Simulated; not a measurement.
Here is a calculation.

The input input.yaml:

```yaml
crystal:
  lattice:
    - [0.0, 2.2535006075, 2.2535006075]
    - [2.2535006075, 0.0, 2.2535006075]
    - [2.2535006075, 2.2535006075, 0.0]
  atoms:
    - { symbol: Ga, position: [0.0, 0.0, 0.0] }
    - { symbol: "N", position: [0.25, 0.25, 0.25] }
kpoints:
  mp_grid: { grid: [10, 10, 10] }
  band_path:
    path:
      - [0.0, 0.0, 0.0]
      - [0.5, 0.0, 0.5]
      - [0.5, 0.25, 0.75]
      - [0.375, 0.375, 0.75]
      - [0.0, 0.0, 0.0]
      - [0.5, 0.5, 0.5]
      - [0.625, 0.25, 0.625]
      - [0.5, 0.25, 0.75]
    npoints: 10
scf:
  occupations: { method: fermi_dirac, width: 0.05 }
hamiltonian:
  xc: r2scan
  pseudopotentials: { kind: all_electron, lapw: { basis_error: 0.001 } }
output:
  forces: true
  stress: true
  eigenvalues: true
```

Potentials or basis: all-electron LAPW, scalar-relativistic.

The run is started by

```sh
$ dft run input.yaml --threads 1 --pin off --max-ram 3072MiB --backend cpu --events-out ev --progress --plain --runs-dir out
```

(1) Predict the band gap on the k mesh.

(2) What does it give for the pressure?

(3) Estimate the band gap along the path.

## Answers

(1) 2.15 eV, direct.

(2) -1.1 GPa.

(3) 2.15 eV, direct.

**Measured values to compare with.**

From a printed reference work, textbook, for a bulk crystal of GaN at 0 K: band gap 3.299 eV (direct).

A measured gap of GaN is 3.299 eV (direct; 0 K; a printed reference work, textbook); the calculated 2.15 eV misses it by -1.15 eV. Spin-orbit coupling on Ga is left out. The value is that of r2SCAN, without temperature or zero-point motion. The cell is a database's relaxed one, not the measured one, which moves gaps too.

Timing: a run of the r2SCAN band structure behind this (2 atoms in its input) needed 55 s (wall time) on one thread of Intel Xeon at 2.5 GHz (Skylake/Cascade Lake), with a peak memory of 0.37 GiB. The host was shared, and the program was a development build.
